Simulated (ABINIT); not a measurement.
Runs of ABINIT 10.8.3 (patched build) on SiRu. The structure is cubic, space group Pm-3m (No. 221). The conventional cell has a = 2.916 Å, b = 2.916 Å, c = 2.916 Å, α = 90.00°, β = 90.00°, γ = 90.00°. Ru (site symmetry m-3m) is surrounded by 8 Si at 2.53 Å. Around Si (site symmetry m-3m) lie 8 Ru at 2.53 Å. The cell comes from a database or a generator and needn't be the stable form of this composition.

```tsv
level	gap on the mesh (eV)	pressure (GPa)
revPBE	none	(c)
SCAN	none	-6.0
AM05	none	-3.1
WC	none	0.5
LDA	none	(b)
RPBE	none	9.0
r2SCAN	none	0.5
BLYP	none	(a)
PBE	none	5.8
PW91	none	6.8
PBEsol	none	-1.1
```

Alike in all rows: task single point; potentials or basis JTH PAW PBE v2.0; no spin polarisation; cell as given; k mesh 9 × 9 × 9; cutoff (eV) 490; smearing fermi-dirac 0.05 eV.

Problem. Fill in the values left out.

Solution. (a) 17.7; (b) -5.2; (c) 8.1.

Caveats: the PAW data sets were made with another functional, which shifts forces and pressure a little (some runs).

A k mesh can miss the band edges, and the runs leave out spin-orbit coupling on Ru.

A gap of «none» marks a metal or a gap under the smearing width.

Timing: 11 timed runs behind this (inputs of 2 atoms) needed 22 s to 2.2 min of wall time each (median 39 s), on one thread of Arm Neoverse V1. Among them: LDA single point, 22 s; revPBE single point, 30 s; WC single point, 46 s; r2SCAN single point, 2.2 min. The times give a sense of scale, and aren't a controlled comparison. The hosts were shared, so the times are rough.
